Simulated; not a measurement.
The calculation used DFT PBE, scalar-relativistic, plane waves, PAW. All cells share a 420 eV cutoff and Γ-centred k meshes spaced at most about 0.3 Å⁻¹ (2π included). No spin polarisation.

All energies are static (0 K, no zero-point motion).

Compare these two cells of InGa₂N₃, each relaxed at this level.

A. Space group P6_3mc (No. 186), hexagonal, a = 3.334 Å, c = 16.400 Å. In is surrounded by 4 N at 2.11–2.20 Å; around Ga on its first site lie 4 N at 1.95–2.02 Å; around Ga on its second site lie 4 N at 1.97–2.02 Å; N on its first site is surrounded by 1 Ga at 1.95 Å and 3 In at 2.11 Å; N on its second site has 4 Ga at 1.97–2.02 Å; 1 more site not described.

B. Space group P3m1 (No. 156), trigonal, a = 3.331 Å, c = 8.220 Å. Around In lie 4 N at 2.11–2.19 Å; around Ga on its first site lie 4 N at 1.97–2.02 Å; around Ga on its second site lie 4 N at 1.94–2.02 Å; N on its first site has 4 Ga at 1.97–2.02 Å; around N on its second site lie 1 Ga at 1.94 Å and 3 In at 2.11 Å; 1 more site not described.

Task: Which is lower in energy, and by how much?

Result: A is lower, by 6 meV/atom. A has In and Ga ordered on wurtzite sites, space group P6_3mc (No. 186), 13.2 Å³/atom and a gap of 0.47 eV on its mesh; B has In and Ga ordered on zinc blende sites, space group P3m1 (No. 156), 13.2 Å³/atom and a gap of 0.35 eV. Both come from invented guesses. Shaken at random and relaxed again, B came back. The lowest form computed isn't among them: it has In and Ga ordered on wurtzite sites, space group Cmc2_1 (No. 36), 13.0 Å³/atom, is reached from a Materials Project cell and lies 55 meV/atom below the best shown.

Kohn–Sham gaps at this level usually fall short of measured ones. Cells without such a test can be saddle points. Some types were kept out of the candidates beforehand, so the set may lack a known form.
